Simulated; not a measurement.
# Pt, fcc: geometry optimisation

These are results of DFT, r2SCAN, plane waves (500 eV) with PAW, scalar-relativistic, not measurements. The PAW files were generated under PBE, with cores re-solved for the functional.

k-point mesh 14×14×14, Fermi-Dirac smearing 0.05 eV, starting moments 1.00 μB. Cell and atoms relax.

Starting structure:

```yaml
crystal:
  lattice:
    - [0.00000, 1.96155, 1.96155]
    - [1.96155, 0.00000, 1.96155]
    - [1.96155, 1.96155, 0.00000]
  atoms:
    - { symbol: Pt, position: [0.00000, 0.00000, 0.00000] }
```

Problem. What cell does the relaxation end in?

Solution. Fm-3m with a = 3.940 Å; 15.29 Å³ per atom against 15.09 at the start (1.3 %).

Problem. How much energy does the relaxation gain?

Solution. 2.1 meV per atom.

Path of the relaxation (the plane waves are chosen anew near the end, which can shift the energy a little):

| step | E − E(final) (meV/atom) | V (Å³/atom) | P (GPa) | max force (eV/Å) |
| --- | --- | --- | --- | --- |
| 0 | 2.06 | 15.095 | 3.53 | 0.000 |
| 1 | 0.09 | 15.295 | -0.17 | 0.000 |
| 2 | 0.08 | 15.285 | 0.00 | 0.000 |
| 3 | 0.00 | 15.285 | 0.00 | 0.000 |

Problem. Which magnetic state does it end in?

Solution. non-magnetic.

Timing: the r2SCAN relaxation behind this took 21 s of wall time on 4 threads (processor not recorded). The program was a development build.
